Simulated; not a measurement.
## TiO2 with vanadium replacing Ti — gradients around a point defect

Defect: vanadium replacing Ti, cell charge +1, 36 atoms; a supercell of TiO2 (rutile type, P4_2/mnm) built from a COD entry, with the ions relaxed around the defect (PBE).

```
V Ti O
1.0
     4.59220    4.59220    0.00000
    -4.59220    4.59220    0.00000
     0.00000    0.00000    8.87220
V Ti O
1 11 24
Direct
  0.00000 0.00000 0.00000
  0.00000 0.00000 0.33440
  0.00000 0.00000 0.66560
  0.50000 0.50000 0.00000
  0.50000 0.50000 0.33298
  0.50000 0.50000 0.66702
  0.50000 0.00000 0.16721
  0.50000 0.00000 0.50000
  0.50000 0.00000 0.83279
  0.00000 0.50000 0.16554
  0.00000 0.50000 0.50000
  0.00000 0.50000 0.83446
  0.29877 0.00000 0.00000
  0.30254 0.00000 0.33216
  0.30254 0.00000 0.66784
  0.80476 0.50000 0.00000
  0.80584 0.50000 0.33212
  0.80584 0.50000 0.66788
  0.50000 0.30361 0.16662
  0.50000 0.30347 0.50000
  0.50000 0.30361 0.83338
  0.00000 0.80898 0.15673
  0.00000 0.80616 0.50000
  0.00000 0.80898 0.84327
  0.70123 0.00000 0.00000
  0.69746 0.00000 0.33216
  0.69746 0.00000 0.66784
  0.19524 0.50000 0.00000
  0.19416 0.50000 0.33212
  0.19416 0.50000 0.66788
  0.50000 0.69639 0.16662
  0.50000 0.69653 0.50000
  0.50000 0.69639 0.83338
  0.00000 0.19102 0.15673
  0.00000 0.19384 0.50000
  0.00000 0.19102 0.84327
```

Sites (sets of like atoms) are named by element and the number of their first atom in this list.

The defect sits at fractional position (0.0000, 0.0000, 0.0000).

The numbers come from a DFT calculation (PBE, plane waves and PAW, scalar-relativistic, 420 eV cutoff, Γ-centred 3×3×2 k-points, Fermi–Dirac smearing 0.01 eV, cell charge +1).

Conventions: |V_zz| ≥ |V_yy| ≥ |V_xx|, η = (V_xx − V_yy)/V_zz, C_Q = eQV_zz/h.

Moments used: Q(51V) = -52.00 mb; Q(17O) = -25.58 mb; Q(47Ti) = 302.0 mb.

The last gradient column comes from a run on the pure host: its own cell of 6 atoms at the same lattice, PBE, 7×7×11 k-points, ions relaxed with PBE. Small differences can come from the two k-meshes. Its pressure is 5 GPa.

Q: What gradients do the nuclei at and around the defect feel?

A: The run is not spin-polarised.

```json
{"site": "V", "atoms alike": "1", "distance (Å)": "0.00", "V_zz (10²¹ V/m²)": "3.08", "η": "0.25", "C_Q (MHz)": "-3.87", "V_zz (η) in the pure host": "Ti -1.99 (0.09)"}
{"site": "O22", "atoms alike": "4", "distance (Å)": "1.86", "V_zz (10²¹ V/m²)": "-2.31", "η": "0.96", "C_Q (MHz)": "1.43", "V_zz (η) in the pure host": "2.39 (1.00)"}
{"site": "O13", "atoms alike": "2", "distance (Å)": "1.94", "V_zz (10²¹ V/m²)": "4.31", "η": "0.50", "C_Q (MHz)": "-2.66", "V_zz (η) in the pure host": "2.39 (1.00)"}
{"site": "Ti2", "atoms alike": "2", "distance (Å)": "2.97", "V_zz (10²¹ V/m²)": "2.34", "η": "0.02", "C_Q (MHz)": "17.1", "V_zz (η) in the pure host": "-1.99 (0.09)"}
{"site": "O16", "atoms alike": "2", "distance (Å)": "3.49", "V_zz (10²¹ V/m²)": "2.07", "η": "0.76", "C_Q (MHz)": "-1.28", "V_zz (η) in the pure host": "2.39 (1.00)"}
{"site": "O14", "atoms alike": "4", "distance (Å)": "3.54", "V_zz (10²¹ V/m²)": "-2.54", "η": "0.96", "C_Q (MHz)": "1.57", "V_zz (η) in the pure host": "2.39 (1.00)"}
{"site": "Ti10", "atoms alike": "2", "distance (Å)": "3.56", "V_zz (10²¹ V/m²)": "3.74", "η": "0.84", "C_Q (MHz)": "27.3", "V_zz (η) in the pure host": "-1.99 (0.09)"}
{"site": "Ti7", "atoms alike": "2", "distance (Å)": "3.57", "V_zz (10²¹ V/m²)": "0.90", "η": "0.99", "C_Q (MHz)": "6.58", "V_zz (η) in the pure host": "-1.99 (0.09)"}
{"site": "O19", "atoms alike": "4", "distance (Å)": "4.08", "V_zz (10²¹ V/m²)": "-2.25", "η": "1.00", "C_Q (MHz)": "1.39", "V_zz (η) in the pure host": "2.39 (1.00)"}
{"site": "Ti8", "atoms alike": "1", "distance (Å)": "5.50", "V_zz (10²¹ V/m²)": "1.40", "η": "0.63", "C_Q (MHz)": "10.2", "V_zz (η) in the pure host": "-1.99 (0.09)"}
{"site": "O20", "atoms alike": "2", "distance (Å)": "5.84", "V_zz (10²¹ V/m²)": "2.19", "η": "0.92", "C_Q (MHz)": "-1.35", "V_zz (η) in the pure host": "2.39 (1.00)"}
```

The nearest sites are listed, then the nearest (where missing) and the farthest of each element: 11 of 16 sites, with |V_zz| up to 2.85 on the others.

Against the pure host, among the host's own atoms, the gradient tensor moves most on Ti10 at 3.56 Å, by 2.65 along its most changed direction (V_zz from -1.99 to 3.74, now along another axis); on O20, the farthest listed (5.84 Å), it moves by 0.29. On O22, Ti2, O14, Ti10, Ti7, O19 and Ti8 the largest value lies along another axis than in the host, so the two V_zz can't be compared directly.

The impurity has 6 O at 1.86–1.94 Å.

The defect repeats with the cell of 36 atoms, so it feels its images. O16, Ti10, Ti7, O19, Ti8 and O20 lie about as near to a second image as to the first, so V_zz and η there (zeros too) aren't those beside a lone defect. The relaxation keeps the site symmetry mmm of the start, so the impurity can't leave its site; a start off the site could end lower. A uniform background compensates the cell's charge. Where η is near 1 the sign of V_zz means little.

The relaxation (6 steps) took 4.2 min of wall time (4.2 min of CPU time) and 1 GiB at its peak, on 1 thread of Arm Neoverse V2 (aarch64; 8 cores open to the job, memory cap 3.0 GiB, no GPU), a shared host with a load of 0.6 a core.
